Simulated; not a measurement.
# Ti: stiffness from a series of strains

```yaml
crystal:
  lattice:
    - [0.00000, 2.03000, 2.03000]
    - [2.03000, 0.00000, 2.03000]
    - [2.03000, 2.03000, 0.00000]
  atoms:
    - { symbol: Ti, position: [0.00000, 0.00000, 0.00000] }
```

The cell is COD entry 1534878, as deposited and not checked against the literature; nothing was relaxed.

These are results of DFT, PBE, all-electron LAPW, scalar-relativistic, not measurements.

The runs use a Γ-centred 15×15×15 k mesh, Fermi–Dirac smearing of 0.05 eV, basis error target 0.25 meV/atom, no spin polarisation.

The strain is applied along the Cartesian axes of the cell as listed (the other components stay zero). Fractional coordinates are held (clamped ions).

σ is the change of stress from the unstrained cell, whose pressure is 4.47 GPa (positive in compression); in σ tension is positive, so slopes are stress–strain coefficients at that pressure. In a metal the k mesh adds noise.

Only quantities that a quadratic follows smoothly over the whole series are listed; rougher ones are left out.

| εzz | σzz (GPa) | σxx (GPa) |
| --- | --- | --- |
| -0.0300 | -4.82 | -3.48 |
| -0.0200 | -3.17 | -2.27 |
| -0.0100 | -1.55 | -1.11 |
| 0.0000 | 0.00 | 0.00 |
| 0.0200 | 2.82 | 2.13 |
| 0.0300 | 4.13 | 3.15 |

Problem. Fit the series and read off the stiffness at zero strain.

Solution. Least-squares fits y = p0 + p1 x + p2 x² to the rows give σzz (GPa): p1 = 149, p2 = -370; σxx (GPa): p1 = 110, p2 = -190. So C11 = 149 GPa and C12 = 110 GPa, which gives B = (C11 + 2 C12)/3 = 123 GPa.

Problem. One run, at εzz = 0.0100, is withheld. Predict its row.

Solution. The fits give 1.44, 1.09; the run gave 1.46, 1.08.

Time and hardware: 7 timed runs behind this took 8.2 to 9.8 s of wall time each (median 9.4 s), on one thread of Intel Xeon 6975P-C (Granite Rapids), where recorded. Launch command of the longest: `dft run input.yaml --threads 1 --pin off --max-ram 3072MiB --backend cpu --events-out ev --progress --plain --runs-dir out`. Some hosts were shared, and the program was a development build.
